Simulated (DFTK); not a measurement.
# MgO2 (Pa-3) in DFTK: reference runs

How does MgO2 come out in PBE? The cell is run as given.

Program: DFTK 0.8.2. These are calculated values, not measurements. Logs are shortened: lines on timing, memory, paths and dates and some standing lists are left out, and cuts for length are marked.

## (1) The structure

Symmetry: Pa-3, No. 205, cubic system. Conventional cell: a = 4.829 Å, b = 4.829 Å, c = 4.829 Å, α = 90.00°, β = 90.00°, γ = 90.00°. Mg (site symmetry -3) is surrounded by 6 O at 2.07 Å. O (site symmetry 3) is surrounded by 1 O at 1.50 Å.

The cell is a database's computed one.

## (2) Single point, PBE

run.jl

```julia
using DFTK
using PseudoPotentialData
using Unitful, UnitfulAtomic
using LinearAlgebra, Printf
include("save.jl")
disable_threading()

# lattice vectors are the columns
lattice = austrip(1u"Å") * [    4.82861247            0.0            0.0;
                      0.0     4.82861247            0.0;
                      0.0            0.0     4.82861247]
symbols   = [:Mg, :Mg, :Mg, :Mg, :O, :O, :O, :O, :O, :O, :O, :O]
positions = [[0.0, 0.0, 0.0],
             [0.5, 0.0, 0.5],
             [0.5, 0.5, 0.0],
             [0.0, 0.5, 0.5],
             [0.58942444, 0.91057556, 0.08942444],
             [0.91057556, 0.08942444, 0.58942444],
             [0.08942444, 0.58942444, 0.91057556],
             [0.41057556, 0.41057556, 0.41057556],
             [0.58942444, 0.58942444, 0.58942444],
             [0.91057556, 0.41057556, 0.08942444],
             [0.08942444, 0.91057556, 0.41057556],
             [0.41057556, 0.08942444, 0.91057556]]
pseudopotentials = PseudoFamily("dojo.nc.sr.pbe.v0_4_1.standard.upf")
elements = Dict(s => ElementPsp(s, pseudopotentials) for s in unique(symbols))
atoms    = [elements[s] for s in symbols]

build_model(lattice, positions; symmetries=true) =
    model_DFT(lattice, atoms, positions;
              functionals=PBE(),
              temperature=austrip(0.05u"eV"),
              smearing=Smearing.FermiDirac(),
              symmetries)
Ecut  = 42.0  # hartree
kgrid = [6, 6, 6]
tol   = 1e-6
to_GPa = ustrip(uconvert(u"GPa", 1u"hartree/bohr^3"))

model = build_model(lattice, positions)
basis = PlaneWaveBasis(model; Ecut, kgrid)
display(basis)
scfres = self_consistent_field(basis;
                               tol,
                               nbandsalg=AdaptiveBands(model; n_bands_converge=55))
display(scfres.energies)
@printf "Fermi level: %.6f eV\n" ustrip(auconvert(u"eV", something(scfres.εF, NaN)))
forces = compute_forces_cart(scfres)
println("Forces (eV/Å)")
for (s, f) in zip(symbols, forces)
    @printf "%-3s %12.6f %12.6f %12.6f\n" s ustrip.(auconvert.(u"eV/Å", f))...
end
stress = compute_stresses_cart(scfres)
println("Stress (GPa)")
display(round.(stress * to_GPa; digits=4))
println("Levels at the first k-point (eV): ", round.(ustrip.(auconvert.(u"eV", scfres.eigenvalues[1][1:scfres.n_bands_converge])); digits=4))
save_scf!(scfres; forces, stress)
```

Potentials or basis: dojo.nc.sr.pbe.v0_4_1.standard.upf (PBE).

Launch:

```console
$ julia --threads=1 run.jl  # save.jl only writes the numbers to a file and isn't shown; printed stress counts tension as positive; times include loading and compiling
```

Log:

```text
PlaneWaveBasis discretization:

    Ecut                 : 42.0 Ha
    fft_size             : (60, 60, 60), 216000 total points
    kgrid                : MonkhorstPack([6, 6, 6])
    num.   red. kpoints  : 216
    num. irred. kpoints  : 24

    Discretized Model(gga_x_pbe+gga_c_pbe, 3D):
        lattice (in Bohr)    : [9.12476   , 0         , 0         ]
                               [0         , 9.12476   , 0         ]
                               [0         , 0         , 9.12476   ]
        unit cell volume     : 759.74 Bohr³

        atoms                : Mg₄O₈
        pseudopot. family    : PseudoFamily("dojo.nc.sr.pbe.v0_4_1.standard.upf")

        num. electrons       : 88
        spin polarization    : none
        temperature          : 0.0018375 Ha
        smearing             : DFTK.Smearing.FermiDirac()

        terms                : Kinetic()
                               AtomicLocal()
                               AtomicNonlocal()
                               Ewald(nothing)
                               PspCorrection()
                               Hartree()
                               Xc(gga_x_pbe, gga_c_pbe)
                               Entropy()
n     Energy            log10(ΔE)   log10(Δρ)   Diag   Δtime
---   ---------------   ---------   ---------   ----   ------
  1   -369.8076232504                   -0.15    9.1    58.2s
  2   -369.9739317210       -0.78       -0.66    3.8    28.3s
  3   -369.9792053799       -2.28       -1.04    5.2    32.4s
  4   -369.9797571139       -3.26       -1.66    2.0    22.4s
  5   -369.9798158727       -4.23       -2.34    1.0    20.9s
  6   -369.9798223244       -5.19       -2.86    4.8    28.2s
  7   -369.9798233089       -6.01       -3.31    3.2    25.7s
  8   -369.9798235302       -6.65       -3.79    4.5    28.0s
  9   -369.9798235500       -7.70       -4.09    3.5    28.3s
 10   -369.9798235514       -8.84       -4.79    3.2    24.9s
 11   -369.9798235517       -9.60       -5.44    5.4    31.6s
 12   -369.9798235517      -10.99       -6.14    4.9    29.1s
Energy breakdown (in Ha):
    Kinetic             224.5497131
    AtomicLocal         -317.4211318
    AtomicNonlocal      -92.4246509
    Ewald               -232.1658560
    PspCorrection       10.0168625
    Hartree             102.8490622
    Xc                  -65.3838227
    Entropy             0.0000000

    total               -369.979823551706
Fermi level: 5.886689 eV
Forces (eV/Å)
Mg      0.000000     0.000000     0.000000
Mg     -0.000000     0.000000    -0.000000
Mg     -0.000000    -0.000000     0.000000
Mg      0.000000    -0.000000    -0.000000
O      -0.059182     0.059182    -0.059182
O       0.059182    -0.059182    -0.059182
O      -0.059182    -0.059182     0.059182
O       0.059182     0.059182     0.059182
O      -0.059182    -0.059182    -0.059182
O       0.059182     0.059182    -0.059182
O      -0.059182     0.059182     0.059182
O       0.059182    -0.059182     0.059182
Stress (GPa)
3×3 StaticArraysCore.SMatrix{3, 3, Float64, 9} with indices SOneTo(3)×SOneTo(3):
 -5.3914  -0.0     -0.0
 -0.0     -5.3914  -0.0
 -0.0     -0.0     -5.3914
Levels at the first k-point (eV): [-68.8297, -68.8279, -68.8279, -68.8279, -35.6323, -35.6323, -35.6323, -35.6249, -35.6199, -35.6199, -35.6199, -35.6176, -35.6176, -35.6116, -35.6116, -35.6116, -17.1715, -16.3701, -16.3701, -16.3701, -10.7679, -10.7679, -10.7679, -10.3453, -1.9806, -1.5959, -1.5959, -1.5959, -1.2015, -1.2015, -1.2015, -0.2979, -0.2979, 0.7038, 0.7038, 0.7038, 1.9876, 1.9876, 1.9876, 3.4398, 3.4398, 3.4398, 3.9263, 3.9263, 8.4432, 8.4546, 8.4546, 8.4546, 10.529, 14.9622, 14.9622, 14.9622, 15.7505, 15.7505, 15.7505]
```

Wall time 7.8 min (1 thread of Intel Xeon Platinum 8488C (Sapphire Rapids), shared host); peak memory 4 GiB.

What came out:

```
Free energy            : -10067.6639 eV
Pressure               : 5.4 GPa
Largest force          : 0.103 eV/Å
Band gap on the k mesh : 3.92 eV, indirect (least direct gap 4.04 eV)
```

Forces on the atoms (eV/Å):
```
Mg   0.000  0.000  0.000
Mg   0.000  0.000  0.000
Mg   0.000  0.000  0.000
Mg   0.000  0.000  0.000
O   -0.059  0.059 -0.059
O    0.059 -0.059 -0.059
O   -0.059 -0.059  0.059
O    0.059  0.059  0.059
O   -0.059 -0.059 -0.059
O    0.059  0.059 -0.059
O   -0.059  0.059  0.059
O    0.059 -0.059  0.059
```

Levels at points of the mesh, in eV from the valence-band top:
```tsv
k point	band 42	band 43	band 44	band 45	band 46	band 47
(0.00, 0.00, 0.00)	-0.49	0.00	0.00	4.52	4.53	4.53
(-0.50, 0.00, 0.00)	-0.71	-0.12	-0.12	3.98	3.98	4.39
(-0.50, -0.50, 0.00)	-0.49	-0.49	-0.49	4.18	4.18	4.18
(-0.50, -0.50, -0.50)	-0.56	-0.56	-0.56	4.46	4.46	4.46
```

A k mesh can miss the band edges. A hybrid or GW would open this gap; PBE tends to underestimate it.
